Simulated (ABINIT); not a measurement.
# TaRu (P4/mmm) in ABINIT: single point with PBEsol

Aim: the single point of TaRu with PBEsol.

Everything below comes from runs of ABINIT 10.8.3 (patched build). Logs are shortened: lines on timing, memory, paths and dates and some standing lists are left out, and cuts for length are marked. The log counts tension as positive stress, the text compression.

### 1 The structure

It takes space group P4/mmm (No. 123, tetragonal). Conventional cell: a = 3.053 Å, b = 3.053 Å, c = 3.389 Å, α = 90.00°, β = 90.00°, γ = 90.00°. Ta (site symmetry 4/mmm) has 8 Ru at 2.74 Å and 4 Ta at 3.05 Å as nearest neighbours. Ru (site symmetry 4/mmm) is surrounded by 8 Ta at 2.74 Å and 4 Ru at 3.05 Å.

### 2 Single point, PBEsol

run.abi

```
# Pseudopotentials
pp_dirpath "./"
pseudos "Ta.upf, Ru.upf"

# Structure
acell 3.053 3.053 3.389 Angstrom
rprim
     1.0000000000     0.0000000000     0.0000000000
     0.0000000000     1.0000000000     0.0000000000
     0.0000000000     0.0000000000     1.0000000000
ntypat 2
znucl 73 44
natom 2
typat 1 2
xred
     0.5000000000     0.5000000000     0.5000000000
     0.0000000000     0.0000000000     0.0000000000

# Plane-wave basis
ecut 38.0

# k points
kptopt 1
ngkpt 7 7 6
nshiftk 1
shiftk 0.0 0.0 0.0

# Exchange and correlation
ixc -116133

# Bands and occupations
nband 19
occopt 3
tsmear 0.00183747

# SCF cycle
nstep 100
tolvrs 1.0e-10

# Output
iomode 3
prtwf 0
prteig 0
prtebands 0
enunit 2
prtden 1
prtvha 1
prtvclmb 1
prtpot 1
prtelf 1
```

Potentials or basis: PseudoDojo NC SR PBEsol v0.4.1 standard.

The run is started by

```console
abinit run.abi > log 2>&1
```

run.abo:

```text
.Version 10.8.3 of ABINIT
 Symmetries : space group P4/m m m (#123); Bravais tP (primitive tetrag.)
================================================================================
 Values of the parameters that define the memory need of the present run
     intxc =       0    ionmov =       0      iscf =       7    lmnmax =       8
     lnmax =       8     mgfft =      36  mpssoang =       4    mqgrid =    3001
     natom =       2  nloc_mem =       1    nspden =       1   nspinor =       1
    nsppol =       1      nsym =      16    n1xccc =    2501    ntypat =       2
    occopt =       3   xclevel =       2
       mpw =        2412          nfft =       46656          nkpt =          40
================================================================================
================================================================================

--------------------------------------------------------------------------------
------------- Echo of variables that govern the present computation ------------
--------------------------------------------------------------------------------
 -outvars: echo values of preprocessed input variables --------
            acell      5.7693338624E+00  5.7693338624E+00  6.4042818407E+00 Bohr
              amu      1.80947900E+02  1.01070000E+02
             ecut      3.80000000E+01 Hartree
           enunit           2
              ixc     -116133
         kptrlatt        7    0    0      0    7    0      0    0    6
          kptrlen      3.84256910E+01
            natom           2
            nband          19
            ngfft          36      36      36
             nkpt          40
            nstep         100
             nsym          16
           ntypat           2
           occopt           3
        prtebands           0
           prteig           0
           prtelf           1
           prtpot           1
         prtvclmb           1
           prtvha           1
            prtwf           0
          spgroup         123
           tolvrs      1.00000000E-10
           tsmear      1.83747000E-03 Hartree
            typat      1  2
           xangst      1.5265000000E+00  1.5265000000E+00  1.6945000000E+00
                       0.0000000000E+00  0.0000000000E+00  0.0000000000E+00
            xcart      2.8846669312E+00  2.8846669312E+00  3.2021409204E+00
                       0.0000000000E+00  0.0000000000E+00  0.0000000000E+00
             xred      5.0000000000E-01  5.0000000000E-01  5.0000000000E-01
                       0.0000000000E+00  0.0000000000E+00  0.0000000000E+00
            znucl       73.00000   44.00000

================================================================================

 chkinp: Checking input parameters for consistency.

================================================================================
== DATASET  1 ==================================================================

--- !DatasetInfo
iteration_state: {dtset: 1, }
dimensions: {natom: 2, nkpt: 40, mband: 19, nsppol: 1, nspinor: 1, nspden: 1, mpw: 2412, }
cutoff_energies: {ecut:  38.0, pawecutdg:  -1.0, }
electrons: {nelect:   2.90000000E+01, charge:   0.00000000E+00, occopt:   3.00000000E+00, tsmear:   1.83747000E-03, }
meta: {optdriver: 0, ionmov: 0, optcell: 0, iscf: 7, paral_kgb: 0, }
...

 Real(R)+Recip(G) space primitive vectors, cartesian coordinates (Bohr,Bohr^-1):
 R(1)=  5.7693339  0.0000000  0.0000000  G(1)=  0.1733302  0.0000000  0.0000000
 R(2)=  0.0000000  5.7693339  0.0000000  G(2)=  0.0000000  0.1733302  0.0000000
 R(3)=  0.0000000  0.0000000  6.4042818  G(3)=  0.0000000  0.0000000  0.1561455
 Unit cell volume ucvol=  2.1316789E+02 bohr^3
 Angles (23,13,12)=  9.00000000E+01  9.00000000E+01  9.00000000E+01 degrees

 getcut: wavevector=  0.0000  0.0000  0.0000  ngfft=  36  36  36
         ecut(hartree)=     38.000   => boxcut(ratio)=   2.02570

--- Pseudopotential description ------------------------------------------------
- pspini: atom type   1  psp file is ./Ta.upf
12 -116133 3 -1 1432                          pspcod,pspxc,lmax,lloc,mmax
     nproj     2     2     2     2

- pspini: atom type   2  psp file is ./Ru.upf
12 -116133 2 -1 1584                          pspcod,pspxc,lmax,lloc,mmax
     nproj     2     2     2     0

   1.21659912E+03                                ecore*ucvol(ha*bohr**3)
--------------------------------------------------------------------------------

================================================================================

--- !BeginCycle
iteration_state: {dtset: 1, }
solver: {iscf: 7, nstep: 100, nline: 4, wfoptalg: 0, }
tolerances: {tolvrs: 1.00E-10, }
...

     iter   Etot(hartree)      deltaE(h)  residm     vres2
 ETOT  1  -165.86713284946    -1.659E+02 2.216E-01 7.196E+02
 ETOT  2  -164.70392379452     1.163E+00 6.558E-02 6.972E+03
 ETOT  3  -166.11312845104    -1.409E+00 6.896E-03 6.752E+01
 ETOT  4  -166.12770365789    -1.458E-02 7.259E-02 1.352E+00
 ETOT  5  -166.12798863261    -2.850E-04 1.694E-03 1.400E-02
 ETOT  6  -166.12799204219    -3.410E-06 1.299E-03 2.126E-03
 ETOT  7  -166.12799243943    -3.972E-07 1.068E-03 2.926E-05
 ETOT  8  -166.12799244437    -4.940E-09 1.154E-03 1.056E-06
 ETOT  9  -166.12799244455    -1.835E-10 8.314E-04 6.393E-09
 ETOT 10  -166.12799244455    -3.126E-12 8.726E-04 7.279E-11

 At SCF step   10       vres2   =  7.28E-11 < tolvrs=  1.00E-10 =>converged.

 Compute ELF
--------------------------------------------------------------------------------

 Compute kinetic energy density

 Compute gradient of the electron density
 Electron Localization Function (ELF) [min:0;max:1]
)     Maximum=    8.4005E-01  at reduced coord.    0.5000    0.6389    0.6111
)     Minimum=    1.0920E-07  at reduced coord.    0.0000    0.0000    0.0000
   Integrated=    7.6811E+01

--------------------------------------------------------------------------------
 End of ELF section

 Cartesian components of stress tensor (hartree/bohr^3)
  sigma(1 1)=  1.83193510E-04  sigma(3 2)=  0.00000000E+00
  sigma(2 2)=  1.83193510E-04  sigma(3 1)=  0.00000000E+00
  sigma(3 3)=  2.41756677E-04  sigma(2 1)=  0.00000000E+00

--- !ResultsGS
iteration_state: {dtset: 1, }
comment   : Summary of ground state results
lattice_vectors:
- [  5.7693339,   0.0000000,   0.0000000, ]
- [  0.0000000,   5.7693339,   0.0000000, ]
- [  0.0000000,   0.0000000,   6.4042818, ]
lattice_lengths: [   5.76933,    5.76933,    6.40428, ]
lattice_angles: [ 90.000,  90.000,  90.000, ] # degrees, (23, 13, 12)
lattice_volume:   2.1316789E+02
convergence: {deltae: -3.126E-12, res2:  7.279E-11, residm:  8.726E-04, diffor: null, }
etotal    :  -1.66127992E+02
entropy   :   0.00000000E+00
fermie    :   5.86518227E-01
cartesian_stress_tensor: # hartree/bohr^3
- [  1.83193510E-04,   0.00000000E+00,   0.00000000E+00, ]
- [  0.00000000E+00,   1.83193510E-04,   0.00000000E+00, ]
- [  0.00000000E+00,   0.00000000E+00,   2.41756677E-04, ]
pressure_GPa:  -5.9641E+00
xred      :
- [  5.0000E-01,   5.0000E-01,   5.0000E-01, Ta]
- [  0.0000E+00,   0.0000E+00,   0.0000E+00, Ru]
cartesian_forces: # hartree/bohr
- [ -0.00000000E+00,  -0.00000000E+00,  -0.00000000E+00, ]
- [ -0.00000000E+00,  -0.00000000E+00,  -0.00000000E+00, ]
force_length_stats: {min:   0.00000000E+00, max:   0.00000000E+00, mean:   0.00000000E+00, }
...

 Integrated electronic density in atomic spheres:
 ------------------------------------------------
 Atom  Sphere_radius  Integrated_density
    1        2.00000          9.18513935
    2        2.00000         12.90061388
================================================================================

 ----iterations are completed or convergence reached----

 Mean square residual over all n,k,spin=   18.131E-07; max=  87.259E-05
 reduced coordinates (array xred) for    2 atoms
       0.500000000000      0.500000000000      0.500000000000
       0.000000000000      0.000000000000      0.000000000000
 rms dE/dt=  0.0000E+00; max dE/dt=  0.0000E+00; dE/dt below (all hartree)
    1       0.000000000000      0.000000000000      0.000000000000
    2       0.000000000000      0.000000000000      0.000000000000

 cartesian coordinates (angstrom) at end:
    1      1.52650000000000     1.52650000000000     1.69450000000000
    2      0.00000000000000     0.00000000000000     0.00000000000000

 cartesian forces (hartree/bohr) at end:
    1     -0.00000000000000    -0.00000000000000    -0.00000000000000
    2     -0.00000000000000    -0.00000000000000    -0.00000000000000
 frms,max,avg= 0.0000000E+00 0.0000000E+00   0.000E+00  0.000E+00  0.000E+00 h/b

 cartesian forces (eV/Angstrom) at end:
    1     -0.00000000000000    -0.00000000000000    -0.00000000000000
    2     -0.00000000000000    -0.00000000000000    -0.00000000000000
 frms,max,avg= 0.0000000E+00 0.0000000E+00   0.000E+00  0.000E+00  0.000E+00 e/A
 length scales=  5.769333862396  5.769333862396  6.404281840701 bohr
              =  3.053000000000  3.053000000000  3.389000000000 angstroms
 Fermi (or HOMO) energy (hartree) =   0.58652   Average Vxc (hartree)=  -0.51041
 Eigenvalues (hartree) for nkpt=  40  k points:
 kpt#   1, nband= 19, wtk=  0.00340, kpt=  0.0000  0.0000  0.0000 (reduced coord)
  -2.09420   -1.92891   -0.99358   -0.99040   -0.99040   -0.69383   -0.68911   -0.68911
   0.26464    0.36858    0.37718    0.49731    0.49731    0.52947    0.60091    0.64991
   0.74392    0.74812    0.74812
      occupation numbers for kpt#   1
   2.00000    2.00000    2.00000    2.00000    2.00000    2.00000    2.00000    2.00000
   2.00000    2.00000    2.00000    2.00000    2.00000    2.00000    0.00079    0.00000
   0.00000    0.00000    0.00000
 prteigrs : prtvol=0 or 1, do not print more k-points.

 Fermi (or HOMO) energy (eV) =  15.95997   Average Vxc (eV)= -13.88903
 Eigenvalues (   eV  ) for nkpt=  40  k points:
 kpt#   1, nband= 19, wtk=  0.00340, kpt=  0.0000  0.0000  0.0000 (reduced coord)
 -56.98595  -52.48818  -27.03661  -26.95024  -26.95024  -18.88019  -18.75151  -18.75151
   7.20111   10.02960   10.26367   13.53257   13.53257   14.40772   16.35169   17.68503
  20.24300   20.35731   20.35731
 prteigrs : prtvol=0 or 1, do not print more k-points.

--- !EnergyTerms
iteration_state     : {dtset: 1, }
comment             : Components of total free energy in Hartree
kinetic             :  4.96676062470023E+01
hartree             :  2.33320595202118E+01
xc                  : -3.16736833714992E+01
Ewald energy        : -1.28832618219827E+02
psp_core            :  5.70723450267268E+00
local_psp           : -9.65199092729302E+01
non_local_psp       :  1.21918314449959E+01
internal            : -1.66127479149374E+02
'-kT*entropy'       : -5.13295179499897E-04
total_energy        : -1.66127992444553E+02
total_energy_eV     : -4.52057296867815E+03
band_energy         : -1.21887725070761E+01
...

 Cartesian components of stress tensor (hartree/bohr^3)
  sigma(1 1)=  1.83193510E-04  sigma(3 2)=  0.00000000E+00
  sigma(2 2)=  1.83193510E-04  sigma(3 1)=  0.00000000E+00
  sigma(3 3)=  2.41756677E-04  sigma(2 1)=  0.00000000E+00

-Cartesian components of stress tensor (GPa)         [Pressure= -5.9641E+00 GPa]
- sigma(1 1)=  5.38973915E+00  sigma(3 2)=  0.00000000E+00
- sigma(2 2)=  5.38973915E+00  sigma(3 1)=  0.00000000E+00
- sigma(3 3)=  7.11272701E+00  sigma(2 1)=  0.00000000E+00

== END DATASET(S) ==============================================================
================================================================================

 -outvars: echo values of variables after computation  --------
            acell      5.7693338624E+00  5.7693338624E+00  6.4042818407E+00 Bohr
           etotal     -1.6612799244E+02
            fcart     -0.0000000000E+00 -0.0000000000E+00 -0.0000000000E+00
                      -0.0000000000E+00 -0.0000000000E+00 -0.0000000000E+00
           strten      1.8319351008E-04  1.8319351008E-04  2.4175667707E-04
                       0.0000000000E+00  0.0000000000E+00  0.0000000000E+00
           xangst      1.5265000000E+00  1.5265000000E+00  1.6945000000E+00
                       0.0000000000E+00  0.0000000000E+00  0.0000000000E+00
             xred      5.0000000000E-01  5.0000000000E-01  5.0000000000E-01
                       0.0000000000E+00  0.0000000000E+00  0.0000000000E+00
 Calculation completed.
```

Run time: 64 s. Hardware: 1 thread of Arm Neoverse V1, shared host; peak memory 0.09 GiB.

What came out:

```
Free energy                                           : -4520.5730 eV
Pressure                                              : -6.0 GPa
Band gap on the k mesh                                : none (metal or under the smearing width)
Valence electrons inside the program's atomic spheres : Ta 9.19; Ru 12.90
```

Levels at points of the mesh, in eV from the Fermi level:
```csv
k point,band 11,band 12,band 13,band 14,band 15,band 16,band 17,band 18
"(0.00, 0.00, 0.00)",-5.70,-2.43,-2.43,-1.55,0.39,1.73,4.28,4.40
"(0.00, 0.00, 0.50)",-3.95,-2.57,-1.89,-1.89,-0.88,-0.05,0.76,0.76
```

The run has no spin-orbit coupling, so splittings on Ta are missing.
